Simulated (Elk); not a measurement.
Files that Elk wrote for Pd, in atomic units. Level of theory: DFT, PBE, all-electron APW+lo, Dirac cores, scalar-relativistic bands in Elk 11.2.3 with local patches.

```
CELL_PARAMETERS angstrom
2.78367 0.00000 0.00000
-1.39183 2.41072 0.00000
0.00000 0.00000 4.62889
ATOMIC_POSITIONS crystal
Pd 0.66667 0.33333 0.75000
Pd 0.33333 0.66667 0.25000
```

Structure from Materials Project entry mp-2646997 (possibly hypothetical), not relaxed further.

Numerical set-up: a Γ-centred 12×12×6 k mesh, Fermi–Dirac smearing of 0.0272 eV, R·Kmax = 8 on the mean sphere radius, lmax = 10, spin-polarised from start moments Pd1 up, Pd2 up, ending with a cell moment of 0.87 μB; no run of a second program bears this one out, and levels, gaps and moments can depend on Elk's basis and start.

LSJ.OUT

```
Expectation values are computed only over the muffin-tin
Species : 1 (Pd)
 atom : 1
  L :  -0.4596996662E-17  0.5948610820E-19 -0.1108305342E-14
  S :    0.000000000       0.000000000     -0.2208424977    
  J :  -0.4596996662E-17  0.5948610820E-19 -0.2208424977    
 atom : 2
  L :  -0.4596996662E-17  0.5948610820E-19 -0.1108413762E-14
  S :    0.000000000       0.000000000     -0.2208424977    
  J :  -0.4596996662E-17  0.5948610820E-19 -0.2208424977
```

LINENGY.OUT

```
Species : 1 (Pd), atom : 1
 APW functions :
  l = 0, energy derivative = 0 :   0.1500000000    
  l = 1, energy derivative = 0 :   0.1500000000    
  l = 2, energy derivative = 0 :   0.1500000000    
  l = 3, energy derivative = 0 :   0.1500000000    
  l = 4, energy derivative = 0 :   0.1500000000    
  l = 5, energy derivative = 0 :   0.1500000000    
  l = 6, energy derivative = 0 :   0.1500000000    
  l = 7, energy derivative = 0 :   0.1500000000    
  l = 8, energy derivative = 0 :   0.1500000000    
  l = 9, energy derivative = 0 :   0.1500000000    
  l = 10, energy derivative = 0 :   0.1500000000    
 local-orbital functions :
  l.o. = 1, l = 0, energy derivative = 0 :   0.1500000000    
  l.o. = 1, l = 0, energy derivative = 1 :   0.1500000000    
  l.o. = 2, l = 1, energy derivative = 0 :   0.1500000000    
  l.o. = 2, l = 1, energy derivative = 1 :   0.1500000000    
  l.o. = 3, l = 2, energy derivative = 0 :   0.1500000000    
  l.o. = 3, l = 2, energy derivative = 1 :   0.1500000000    
  l.o. = 4, l = 0, energy derivative = 0 :   0.1500000000    
  l.o. = 4, l = 0, energy derivative = 0 :   -2.786240510    
  l.o. = 5, l = 1, energy derivative = 0 :   0.1500000000    
  l.o. = 5, l = 1, energy derivative = 0 :   -1.525804519    
  l.o. = 6, l = 2, energy derivative = 0 :   0.1500000000    
  l.o. = 6, l = 2, energy derivative = 0 :   0.2760194847    
Species : 1 (Pd), atom : 2
 APW functions :
  l = 0, energy derivative = 0 :   0.1500000000    
  l = 1, energy derivative = 0 :   0.1500000000    
  l = 2, energy derivative = 0 :   0.1500000000    
  l = 3, energy derivative = 0 :   0.1500000000    
  l = 4, energy derivative = 0 :   0.1500000000    
  l = 5, energy derivative = 0 :   0.1500000000    
  l = 6, energy derivative = 0 :   0.1500000000    
  l = 7, energy derivative = 0 :   0.1500000000    
  l = 8, energy derivative = 0 :   0.1500000000    
  l = 9, energy derivative = 0 :   0.1500000000    
  l = 10, energy derivative = 0 :   0.1500000000    
 local-orbital functions :
  l.o. = 1, l = 0, energy derivative = 0 :   0.1500000000    
  l.o. = 1, l = 0, energy derivative = 1 :   0.1500000000    
  l.o. = 2, l = 1, energy derivative = 0 :   0.1500000000    
  l.o. = 2, l = 1, energy derivative = 1 :   0.1500000000    
  l.o. = 3, l = 2, energy derivative = 0 :   0.1500000000    
  l.o. = 3, l = 2, energy derivative = 1 :   0.1500000000    
  l.o. = 4, l = 0, energy derivative = 0 :   0.1500000000    
  l.o. = 4, l = 0, energy derivative = 0 :   -2.786240510    
  l.o. = 5, l = 1, energy derivative = 0 :   0.1500000000    
  l.o. = 5, l = 1, energy derivative = 0 :   -1.525804519    
  l.o. = 6, l = 2, energy derivative = 0 :   0.1500000000    
  l.o. = 6, l = 2, energy derivative = 0 :   0.2760194847
```

EFG.OUT

```
(electric field gradient tensor is in Cartesian coordinates)
Species :    1 (Pd), atom :    1
 EFG tensor :
 -0.5203996098E-01 -0.5225256733E-13 -0.6427146450E-17
 -0.5225256733E-13 -0.5203996098E-01  0.2133442961E-16
 -0.6427146450E-17  0.2133442961E-16  0.1040799220    
 trace :  -0.4024558464E-15
 eigenvalues :
 -0.5203996098E-01 -0.5203996098E-01  0.1040799220    
Species :    1 (Pd), atom :    2
 EFG tensor :
 -0.5203996098E-01 -0.3538154872E-13 -0.1077549374E-16
 -0.3538154872E-13 -0.5203996098E-01  0.3977846515E-16
 -0.1077549374E-16  0.3977846515E-16  0.1040799220    
 trace :   0.1179611964E-14
 eigenvalues :
 -0.5203996098E-01 -0.5203996098E-01  0.1040799220
```

(1) Convert the first atom's largest eigenvalue in EFG.OUT to Vzz in SI units.

Results:

(1) Elk prints second derivatives of an electron's potential energy, so Vzz = −(0.1041) × 9.7174×10²¹ V/m² = -1.01×10²¹ V/m².

Cost: the Elk run behind this (2 atoms in its input) took 5.1 min (wall time) on one thread of Arm Neoverse N1. The command was `OMP_NUM_THREADS=1 elk`. The host was shared, so the time is rough.
